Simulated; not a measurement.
# WO3 — electric field gradients

The cell is a Materials Project structure (computed, not necessarily an observed phase) whose atoms were relaxed with PBE, the cell held.

```
W O
1.0
     5.23658    0.00000    0.00000
     0.00000    5.23658    0.00000
     0.00000    0.00000    7.89916
W O
4 12
Direct
  0.00000 0.50000 0.21609
  0.00000 0.50000 0.71609
  0.50000 0.00000 0.28391
  0.50000 0.00000 0.78391
  0.29825 0.29825 0.75000
  0.79825 0.79825 0.25000
  0.29825 0.70175 0.25000
  0.20175 0.20175 0.25000
  0.79825 0.20175 0.75000
  0.70175 0.70175 0.75000
  0.20175 0.79825 0.75000
  0.70175 0.29825 0.25000
  0.00000 0.50000 0.99378
  0.50000 0.00000 0.50622
  0.00000 0.50000 0.49378
  0.50000 0.00000 0.00622
```

Atoms are numbered from 1 in the order listed; like atoms form one site, named after its first atom.

Method: Kohn–Sham DFT, PBE, plane waves and PAW (field gradients read without the response of the frozen cores, which leaves them typically 4 to 6 % off), scalar-relativistic, 420 eV cutoff, Γ-centred 4×4×3 k-points, Fermi–Dirac smearing 0.02 eV.

V_zz is the principal component of the electric field gradient with the largest magnitude, η = (V_xx − V_yy)/V_zz and C_Q = eQV_zz/h. Directions are in the Cartesian axes of the cell vectors above, for the atom listed; none is given where the gradient is under 0.02 or η is above 0.95.

(1) Which values are expected at the nuclei?

Answers

(1) 

| site | first atom | first shell | V_zz (10²¹ V/m²) | η | direction of V_zz (x, y, z) |
| --- | --- | --- | --- | --- | --- |
| W | 1 | 6 O at 1.76–2.19 Å | 17.27 | 0.00 | 0.00 0.00 1.00 |
| O5 | 5 | 2 W at 1.90 Å, angle 158° | 4.74 | 0.47 | -0.71 0.71 0.07 |
| O13 | 13 | 2 W at 1.76–2.19 Å, angle 180° | 1.83 | 0.00 | 0.00 0.00 1.00 |

An axis of threefold or higher order runs through W and O13, so V_zz lies along it and η is zero.

Without spin–orbit coupling the gradients at and beside W can be off by some per cent, at some sites by more.

Time and hardware: the run behind this (16 atoms in its input) needed 20 s on one thread of AMD EPYC 9R14 (Zen 4), with a peak memory of 0.59 GiB. Command: `dft run input.yaml --threads 1 --pin off --max-ram 3072MiB --backend cpu --events-out ev --progress --plain --runs-dir out`. The host was shared, so the time is rough. The program was a development build.
